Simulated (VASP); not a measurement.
Set up this calculation in VASP 6.6.1, as the native input.

* Task: single point
* Functional: PBE
* Potentials or basis: VASP PAW PBE potentials, release 64 (Ba_sv, I, H)
* Cutoff: 520 eV
* k mesh: 6 × 6 × 4
* Occupations: fermi-dirac, width 0.05 eV
* Spin: no spin polarisation
* Further INCAR settings: ALGO = Normal; EDIFF = 1e-07; NBANDS = 27

The structure of BaHI lies in POSCAR:

```
BaHI
1.0
    4.8280000000      0.0000000000      0.0000000000
    0.0000000000      4.8280000000      0.0000000000
    0.0000000000      0.0000000000      7.8670000000
Ba I H
2 2 2
Direct
    0.5013700000     -0.0010480000      0.8070900000
    0.0012160000      0.4950770000      0.1864780000
    0.4977130000      0.0126840000      0.3202980000
   -0.0078730000      0.4925150000      0.6769830000
    0.4935120000      0.4916660000      0.0045550000
   -0.0003350000     -0.0084070000     -0.0014980000
```

The cell isn't the ideal one: atoms moved at random, drawn with an rms of 0.05 Å.

One way to write it, as run:

INCAR

```
SYSTEM = BaHI
PREC     = Accurate       ! precision mode
ENCUT    = 520            ! plane-wave cutoff, eV
EDIFF    = 1E-7           ! SCF threshold, eV
ISMEAR   = -1             ! smearing method
SIGMA    = 0.05           ! smearing width, eV
LREAL    = .False.        ! projectors in reciprocal space
LASPH    = .True.         ! aspherical terms in the spheres
NELM     = 60             ! most SCF steps
ALGO     = Normal         ! electronic algorithm
ISIF     = 2              ! what is computed and relaxed
LWAVE    = .False.        ! write WAVECAR
LCHARG   = .False.        ! write CHGCAR
GGA      = PE             ! functional
NBANDS   = 27             ! bands
```

KPOINTS

```
Automatic mesh
0
Gamma
  6 6 4
  0 0 0
```

Potentials or basis: VASP PAW PBE potentials, release 64 (Ba_sv, I, H).

Launch:

```bash
$ cat potpaw_PBE.64/Ba_sv/POTCAR potpaw_PBE.64/I/POTCAR potpaw_PBE.64/H/POTCAR > POTCAR
$ mpirun -np 1 vasp_std > vasp.out
```

Results of the run:

```json
{"Pressure": "-0.5 GPa", "Largest force": "0.643 eV/Å", "Band gap on the k mesh": "2.39 eV, direct"}
```

Caveat: spin-orbit coupling is left out, which moves the levels of the heavy elements.

Wall time 3.8 min on 1 thread of Intel(R) Xeon(R) Platinum 8559C (Emerald Rapids) (shared host), peak memory 0.49 GiB.
